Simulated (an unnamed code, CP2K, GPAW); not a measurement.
# BP: programs and potentials compared

```
CELL_PARAMETERS angstrom
3.20885 0.00000 0.00000
1.60443 2.77895 0.00000
1.60443 0.92632 2.62002
ATOMIC_POSITIONS crystal
P 0.75000 0.75000 0.75000
B 0.00000 0.00000 0.00000
```

Alike in all runs: task single point; functional PBE; k mesh 10 × 10 × 10; occupations gaussian, width 0.02 eV; no spin polarisation; no spin-orbit coupling. Pressure is positive in compression and, in plane waves, holds the error of the finite cutoff.

| program and potentials | plane-wave cutoff (eV) | notes | band gap (eV) | pressure (GPa) |
| --- | --- | --- | --- | --- |
| GPAW, GPAW PAW data sets (gpaw-data 1.2.1) | 800 | - | 1.24 | 1.38 |
| CP2K, POTENTIAL_UZH P GTH-PBE-q5, B GTH-PBE-q3; TZVP-MOLOPT-PBE-GTH basis | - | atomic basis | 1.37 | 0.29 |
| unnamed code, all-electron LAPW, scalar-relativistic | - | - | 1.25 | 1.09 |

The band gap spans 1.24 (GPAW, GPAW PAW data sets (gpaw-data 1.2.1)) to 1.37 eV (CP2K, POTENTIAL_UZH P GTH-PBE-q5, B GTH-PBE-q3; TZVP-MOLOPT-PBE-GTH basis), with all-electron results at 1.25. The pressure spans 0.29 (CP2K, POTENTIAL_UZH P GTH-PBE-q5, B GTH-PBE-q3; TZVP-MOLOPT-PBE-GTH basis) to 1.38 GPa (GPAW, GPAW PAW data sets (gpaw-data 1.2.1)), with all-electron results at 1.09. The gap is indirect and read on the mesh alone. Rows in atomic bases carry the error of their basis and grid, which can be large.

Differences between rows come from potentials, basis sets and numerical settings, since the functional is the same but for its coding. Runs on potential files found faulty are left out.

GPAW and the all-electron calculation agree closely on the gap, at 1.24 and 1.25 eV, while CP2K gives 1.37 eV, probably because its compact atomic basis describes the empty states less completely than the filled ones. All three values lie well below the measured indirect gap of boron phosphide. Their common shortfall is the familiar one of a semilocal functional, whose Kohn-Sham gap lacks the derivative discontinuity, so agreement between programs says little about agreement with experiment.

The gap itself reflects strong, weakly polar sp³ bonding: boron and phosphorus differ little in electronegativity, and the filled bonding states are separated from the empty antibonding ones mainly by covalent overlap, much as in diamond and silicon.

The pressure is positive in every row, which suggests that PBE favours a slightly larger cell, in line with its usual tendency to underbind solids. For so stiff a crystal, the pressures correspond to only a small change in lattice constant, although their spread leaves the size of that expansion less certain than its direction.

Wall time of the runs with 2 atoms in the input: PBE single point in the unnamed code, 10 s on one thread of Intel Xeon at 2.7 GHz. The hosts were shared with other jobs. The unnamed code was a development build.
